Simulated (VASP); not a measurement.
Crystal: SnP.

```xyz
2
Lattice="-1.9203 1.9203 3.0350 1.9203 -1.9203 3.0350 1.9203 1.9203 -3.0350" Properties=species:S:1:pos:R:3 pbc="T T T"
Sn    0.0000    0.0000    0.0037
P     0.0000    0.0000    3.4684
```

The cell comes from a database or a generator and needn't be the stable form of this composition.

* Program: VASP 6.6.1
* Task: single point
* Functional: PBE
* Potentials or basis: VASP PAW PBE potentials, release 64 (Sn_d, P)
* Cutoff: 520 eV
* k mesh: 10 × 10 × 10
* Occupations: fermi-dirac, width 0.05 eV
* Spin: no spin polarisation

On this cell: pressure 1.4 GPa; largest force 0.123 eV/Å; band gap on the k mesh none (metal or under the smearing width).

The same run follows on a disturbed copy (atoms moved at random, drawn with an rms of 0.05 Å):

```
Sn P
1.0
    -1.92034    1.92034    3.03504
     1.92034   -1.92034    3.03504
     1.92034    1.92034   -3.03504
Sn P
1 1
Direct
  0.98852 0.01258 0.00128
  0.57752 0.56686 0.99011
```

Task: What changes?

Result: The energy (extrapolated to zero smearing) moves by +13.3 meV/atom; pressure 2.1 GPa; largest force 0.503 eV/Å; band gap on the k mesh none (metal or under the smearing width).

Forces on the atoms (eV/Å):
```
Sn  -0.311  0.166  0.360
P    0.311 -0.166 -0.360
```

Stress tensor (GPa, compression positive):
```
 1.64 -0.54 -0.25
-0.54  1.65  0.12
-0.25  0.12  2.91
```

Of two timed runs behind this (PBE single point; inputs of 2 atoms), the shorter needed 43 s of wall time and the longer 3.4 min, on one MPI rank of Intel Xeon Platinum 8559C (Emerald Rapids). Launch command: `mpirun -np 1 vasp_std > vasp.out`. The hosts were shared with other jobs.
